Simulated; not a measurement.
# CuSiO3 (Pmma): energies of magnetic orders

Aim: compare the state of CuSiO3 (Pmma) with parallel moments with one other state at the same geometry.

Method: DFT PBE, scalar-relativistic, plane waves, PAW.

The runs add the D3(BJ) dispersion term to the functional named.

### 1 The system as given

Symmetry: Pmma, No. 51, orthorhombic system. Conventional cell: a = 8.626 Å, b = 2.850 Å, c = 4.733 Å, α = 90.00°, β = 90.00°, γ = 90.00°. Around Si (site symmetry mm2) lie 4 O at 1.63 to 1.67 Å. Around Cu (site symmetry 2/m) lie 4 O at 1.93 Å. O (site symmetry m) has 1 Si at 1.63 Å and 2 Cu at 1.93 Å as nearest neighbours. Around O (site symmetry mm2) lie 2 Si at 1.67 Å.

As a file:

```
Si Cu O
1.0
     8.62601    0.00000    0.00000
     0.00000    2.85006    0.00000
     0.00000    0.00000    4.73269
Si Cu O
2 2 6
Direct
  0.75000 0.50000 0.90537
  0.25000 0.50000 0.09463
  0.50000 0.00000 0.50000
  0.00000 0.00000 0.50000
  0.59256 0.50000 0.71524
  0.40744 0.50000 0.28476
  0.90744 0.50000 0.71524
  0.09256 0.50000 0.28476
  0.25000 0.00000 0.90910
  0.75000 0.00000 0.09090
```

An earlier run at PBE left this cell at 11.635 Å³/atom and -0.01 GPa (4×8×6 mesh).

### 2 Antiferromagnetic, in the cell as typed

input.yaml

```yaml
crystal:
  lattice:
    - [8.6260079901, 0.0, 0.0]
    - [0.0, 2.8500598128, 0.0]
    - [0.0, 0.0, 4.732689564]
  atoms:
    - { symbol: Si, position: [0.75, 0.5, 0.905367083] }
    - { symbol: Si, position: [0.25, 0.5, 0.094632917] }
    - { symbol: Cu, position: [0.5, 0.0, 0.5], spin: 1.0 }
    - { symbol: Cu, position: [0.0, 0.0, 0.5], spin: -1.0 }
    - { symbol: O, position: [0.592560238, 0.5, 0.7152437854] }
    - { symbol: O, position: [0.407439762, 0.5, 0.2847562146] }
    - { symbol: O, position: [0.907439762, 0.5, 0.7152437854] }
    - { symbol: O, position: [0.092560238, 0.5, 0.2847562146] }
    - { symbol: O, position: [0.25, 0.0, 0.9090956633] }
    - { symbol: O, position: [0.75, 0.0, 0.0909043367] }
basis:
  ecutwfc: 420
  ecutrho_ratio: 4
kpoints:
  mp_grid: { grid: [4, 8, 6] }
hamiltonian:
  xc: pbe
  dispersion: d3bj
scf:
  occupations: { method: gaussian, width: 0.05 }
  lower_state_search: "off"
output:
  forces: true
  stress: true
  eigenvalues: true
  populations: true
magnetization:
  spin_polarized: true
```

Launch:

```bash
$ dft run input.yaml --threads 4 --pin off --max-ram 10240MiB --backend cpu --events-out ev --progress --plain --runs-dir out
```

Output, shortened:

```text
Warning: RAYON_NUM_THREADS=4 ignored (pool sized by the plan → 4); use --threads N
[...]
Pseudopotentials: kind: paw
Pseudopotential: Si, paw, valence charge 4, recommended cutoff 420 eV (normal), Si.paw
Pseudopotential: Cu, paw, valence charge 19, recommended cutoff 420 eV (normal), Cu.paw
Pseudopotential: O, paw, valence charge 6, recommended cutoff 420 eV (normal), O.paw
Functional definition: PBE
[...]
Crystal: 10 atoms, lattice volume = 116.351 Å³
Basis set: ecut = 420 eV, 2255 PW (Γ), exchange–correlation on 120×40×64 points (8 copies of the dense FFT grid, shifted against one another)
Bands: 52, of which v1, the nominal top of the filled ones, is band 41 counted from 1 (40 counted from 0)
Symmetry: 4 space group operations
Space group: P2/m (ITA 10), of the structure as read, at distance tolerance 4.9e-5 Å
Magnetic group: BNS 51.296 (UNI 394), of the structure as read, at distance tolerance 4.9e-5 Å
k-points: 70 of 192
[...]
Starting moments: Σ|m| = 2 μB on 2 of 10 sites
Starting magnetic order: altermagnet, d-wave, planar spin-momentum locking; spin-degenerate planes through Γ normal to [0 0 1], [1 0 0] of the run's lattice
[...]
SCF iter   1: F=—  HF=-17934.171456 eV  |F-HF|=—  |Δ(HF+E_count)|=         —  Δρ=7.75e-2 (↑7.75e-2 ↓7.75e-2)  dr2=1.37e1  dr2_m=2.99e0  M=-0.000 μB ∫|m|=0.527 μB  β_m=0.30  ethr=3.10e-3  ⟨swp⟩=6.0  Hψ=29537  notcnv=0  defer=106
[...]
SCF converged after 15 iterations
Magnetization: 0.0000 μB (41.0000 up, 41.0000 down)
Absolute magnetization: 2.0721 μB (∫|ρ↑−ρ↓|, with the PAW one-centre terms)
Spin contamination: 0.9871 ħ² per cell (⟨S²⟩ above its minimum at these occupations)
[...]
Free energy (F): -17931.696282 eV
[...]
E sigma→0 (E₀):  -17931.696282 eV
Fermi energy:    7.471289 eV
[...]
--- Forces (eV/Å), atoms counted from 1 ---
  atom   1  Si    -0.00000005     0.00000000     0.00781769
  atom   2  Si     0.00000005     0.00000000    -0.00781769
  atom   3  Cu     0.00000000     0.00000000    -0.00000000
  atom   4  Cu     0.00000000     0.00000000    -0.00000000
  atom   5  O      0.00379765     0.00000000    -0.01012130
  atom   6  O     -0.00379765    -0.00000000     0.01012130
  atom   7  O     -0.00379640     0.00000000    -0.01012296
  atom   8  O      0.00379640    -0.00000000     0.01012296
[...]
--- Stress (GPa, compression-positive) ---
       -0.053666       0.000000      -0.000003
        0.000000      -0.043582       0.000000
       -0.000003       0.000000       0.011282
  P = ⅓ Tr σ = -0.0287 GPa (-0.287 kbar)
--- Band table (eV; the first three rows and the last of 140) ---
[...]
--- Löwdin populations: 10 sites ---
  site symbol       q [e]    m [muB]
     0     Si      2.3183    -0.0000
     1     Si      2.3183    -0.0000
     2     Cu     17.8208     0.5811
     3     Cu     17.8208    -0.5811
     4      O      6.8750     0.1813
     5      O      6.8750     0.1813
     6      O      6.8750    -0.1813
     7      O      6.8750    -0.1813
     8      O      6.7756     0.0000
     9      O      6.7756     0.0000
  spilling = 0.008179 (of n_electrons = 82.000000)
```

Wall time 24 s (4 threads of Arm Neoverse V1, shared host); peak memory 0.86 GiB.

In short: volume 11.635 Å³/atom, pressure -0.03 GPa, mesh gap 0.69 eV, moments in the atoms' spheres Cu 0.65, -0.65; O 0.13, -0.13 μB.

In this order, neighbours among magnetic atoms: 2 of 2 parallel, 2 of 4 parallel (shell by shell, nearest first).

### 3 The orders side by side

```csv
order,above the lowest (meV/atom),largest moment (μB),pressure (GPa),gap on the mesh (eV),order kept
ferromagnetic,0.7,0.66,0.0,0.44,yes
"antiferromagnetic, in the cell as typed",0.0,0.65,0.0,0.69,yes
```

The first row is the run of the earlier session that started with parallel moments (-1793.1689 eV/atom).

The work goes on in this order: antiferromagnetic, in the cell as typed, the lowest.

### 4 Seeking zero pressure in the chosen order

Edit input.yaml of step 2 so:

```diff
@@ -8,4 +8,4 @@
     - { symbol: Si, position: [0.25, 0.5, 0.094632917] }
-    - { symbol: Cu, position: [0.5, 0.0, 0.5], spin: 1.0 }
-    - { symbol: Cu, position: [0.0, 0.0, 0.5], spin: -1.0 }
+    - { symbol: Cu, position: [0.5, 0.0, 0.5], spin: 0.72 }
+    - { symbol: Cu, position: [0.0, 0.0, 0.5], spin: -0.72 }
     - { symbol: O, position: [0.592560238, 0.5, 0.7152437854] }
@@ -34 +34,11 @@
   spin_polarized: true
+relax:
+  f_tol: 0.01
+  max_steps: 30
+  cell: { stress_tol: 0.05 }
+checkpoint:
+  read: start.run
+  write: ck
+  compress: false
+  write_wavefunctions: false
+  write_every: 100000
```

It reads its starting density from start.run, saved by an earlier run on this cell.

Launch:

```bash
$ dft run input.yaml --threads 4 --pin off --max-ram 10240MiB --backend cpu --events-out ev --progress --plain --runs-dir out
```

Output, shortened:

```text
Warning: checkpoint.read: spin seed differs: saved 7c5911f881ad…, current 27b4724ede50…; the loaded state replaces the seed-built initial guess (but the starting_ns of a DFT+U solve that opens without the state's occupation matrices), so the run may converge into the producing seed's [...]
Warning: RAYON_NUM_THREADS=4 ignored (pool sized by the plan → 4); use --threads N
[...]
[... 5 set-up lines as earlier in the session ...]
[...]
Crystal: 10 atoms, lattice volume = 116.351 Å³
Basis set: ecut = 420 eV, 2255 PW (Γ), exchange–correlation on 120×40×64 points (8 copies of the dense FFT grid, shifted against one another)
Bands: 52, of which v1, the nominal top of the filled ones, is band 41 counted from 1 (40 counted from 0)
[... 1 set-up line as earlier in the session ...]
[...]
    - { symbol: Cu, position: [0.49999999999999994, -1.88079096131566e-37, 0.5000000000000001] }
    - { symbol: Cu, position: [0.0, 0.0, 0.49999999999999994] }
    - { symbol: O, position: [0.5925845113084497, 0.5000000000000001, 0.7151673511765214] }
    - { symbol: O, position: [0.40741548869155014, 0.5000000000000001, 0.2848326488234786] }
    - { symbol: O, position: [0.9074154916751076, 0.5000000000000001, 0.7151673465288371] }
    - { symbol: O, position: [0.09258450832489223, 0.5000000000000001, 0.28483265347116293] }
    - { symbol: O, position: [0.24999999464525707, 3.1169941488048785e-21, 0.9090787560990942] }
    - { symbol: O, position: [0.7500000053547428, -3.1169941488048785e-21, 0.09092124390090592] }
--- Löwdin populations: 10 sites ---
  site symbol       q [e]    m [muB]
     0     Si      2.3183    -0.0000
     1     Si      2.3183    -0.0000
     2     Cu     17.8207     0.5812
     3     Cu     17.8207    -0.5812
     4      O      6.8750     0.1812
     5      O      6.8750     0.1812
     6      O      6.8750    -0.1812
     7      O      6.8750    -0.1812
     8      O      6.7756    -0.0000
     9      O      6.7756    -0.0000
  spilling = 0.008179 (of n_electrons = 82.000000)
```

Wall time 38 s (4 threads of Arm Neoverse V1, shared host); peak memory 0.89 GiB.

How the relaxation went:

```csv
step,energy from step 1 (meV/atom),largest force component (eV/Å),pressure (GPa),volume (Å³/atom)
1,0.0,0.010,-0.03,11.635
2,0.0,0.007,-0.02,11.634
3,0.0,0.007,-0.02,11.634
```

Step 1 is the start. Step 3 repeats the geometry before it on a plane-wave basis chosen anew for the final cell, which leaves the energy as it was. The run keeps the 4 symmetry operations that it found, so it can't reach a distortion that breaks them.

In short: volume 11.634 Å³/atom, pressure -0.02 GPa, gap on the mesh 0.69 eV, moments in the atoms' spheres Cu 0.65, -0.65; O 0.13, -0.13 μB.

### 5 What came out

| quantity | value |
| --- | --- |
| orders tried | 2 |
| lowest | antiferromagnetic, in the cell as typed |
| largest moment there | 0.65 μB |
| next above it | ferromagnetic, 0.7 meV/atom |
| volume in the chosen order | 11.63 Å³/atom at -0.02 GPa |

In words: Of the orders that kept their pattern, the lowest is: antiferromagnetic, in the cell as typed. The next lies 0.7 meV/atom higher, too close to settle here. Only these orders were tried, at zero temperature; the one found in experiment may not be among them.
